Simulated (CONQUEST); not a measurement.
## Te2Pt (Moncheite) under changes of volume

One of the cells (24.143 Å³/atom); the others are scaled copies at fixed shape and fractional positions:

```xyz
6
Lattice="4.0100 0.0000 0.0000 0.0000 5.2010 0.0000 0.0000 0.0000 6.9455" Properties=species:S:1:pos:R:3 pbc="T T T"
Pt    0.0000    0.0000    0.0000
Pt    2.0050    0.0000    3.4728
Te    0.0000    3.9007    2.3152
Te    2.0050    3.9007    5.7879
Te    0.0000    1.3002    4.6303
Te    2.0050    1.3002    1.1576
```

| Property | Result |
| --- | --- |
| Program | CONQUEST 1.3 |
| Functional | PBEsol |
| Potentials or basis | PseudoDojo NC PBEsol, DZP, grid of 40 × 60 × 72 points |
| k mesh | 7 × 5 × 4 |
| Occupations | fermi-dirac, width 0.05 eV |
| Spin | no spin polarisation |

```tsv
volume (Å³/atom)	energy over the lowest point (meV/atom)	pressure (GPa)	largest force (eV/Å)
22.694	141.42	17.5	2.290
23.177	94.63	13.6	1.930
23.660	58.61	10.3	1.601
24.143	31.72	7.4	1.302
24.626	?	?	?
25.108	3.56	2.2	0.774
25.591	0.00	0.1	0.545
```

What does the run at 24.626 Å³/atom give?

Energy over the lowest point 13.64 meV/atom; pressure 4.5 GPa; largest force 1.029 eV/Å.

Worked out: A Birch-Murnaghan fit of order 3 (a polynomial in V^(-2/3)) to the other rows has its minimum at 25.61 Å³/atom, just outside them, with B0 = V·E''(V) = 109 GPa and B' = 4.6 at fixed shape and positions, which overstates the stiffness. It gives 13.81 meV/atom at 24.626 Å³/atom, against the run's 13.64, and -dE/dV = 4.7 GPa, against 4.5.

Energies are extrapolated to zero smearing.

Caveats: the basis of atomic orbitals isn't converged, which shifts pressures, moduli and gaps; forces of over 1 eV/Å show positions far from the minimum, so gaps and moduli don't describe the material at rest (some runs).

Run times: 7 timed runs behind this (PBEsol equation of state) took 2.6 to 2.9 min of wall time each (median 2.8 min), on one thread of AMD EPYC 7R43 (Zen 3). Launch command: `OMP_NUM_THREADS=1 Conquest`. The hosts were shared with other jobs.
